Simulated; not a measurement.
# LaTe: the effect of target pressure

LaTe:

```
La Te
1.0
     3.93609    0.00000    0.00000
     0.00000    3.93609    0.00000
     0.00000    0.00000    3.93609
La Te
1 1
Direct
  0.00000 0.00000 0.00000
  0.50000 0.50000 0.50000
```

The cell comes from a database or a generator and needn't be the stable form of this composition.

Alike in all runs:

| Item | Value |
| --- | --- |
| Program | unnamed code |
| Task | relaxation of cell and atoms |
| Functional | r2SCAN |
| Potentials or basis | built-in PAW |
| Cutoff | 500 eV (not typed: the program's choice for these potentials) |
| k mesh | 7 × 7 × 7 |
| Occupations | fermi-dirac, width 0.05 eV |
| Spin | no spin polarisation |

Each run relaxes the cell or the atoms first.

```csv
target pressure,relaxed volume (Å³/atom)
0 GPa,30.77
2 GPa,29.83
5 GPa,28.64
10 GPa,27.07
20 GPa,?
30 GPa,23.23
```

Task: What does the run with target pressure 20 GPa give?

Result: Relaxed volume 24.82 Å³/atom.

Worked out: In Murnaghan's law V^(-B') rises as a straight line in P. The other rows fit best with B' = 3.7, V0 = 30.78 Å³/atom and B0 = 61 GPa, which gives 24.81 Å³/atom at 20 GPa, against the run's 24.82.

Caveats: the magnetic or orbital state may not be the lowest; the plane-wave basis is chosen anew once the cell has moved, so the energies of steps on either side of that aren't comparable; the PAW data sets come from PBE, with cores solved anew for the run's functional, which leaves a small shift of forces and pressure; the volume moved by over 15 % (some runs).

Timing: 6 timed runs behind this (r2SCAN cell relaxation; inputs of 2 atoms) took 9.1 to 14 s of wall time each (median 12 s), on 2 threads of Arm Neoverse V1. Launch command: `dft run input.yaml --threads 2 --pin off --max-ram 5632MiB --backend cpu --events-out ev --progress --plain --runs-dir out`. The hosts were shared, and the program was a development build.
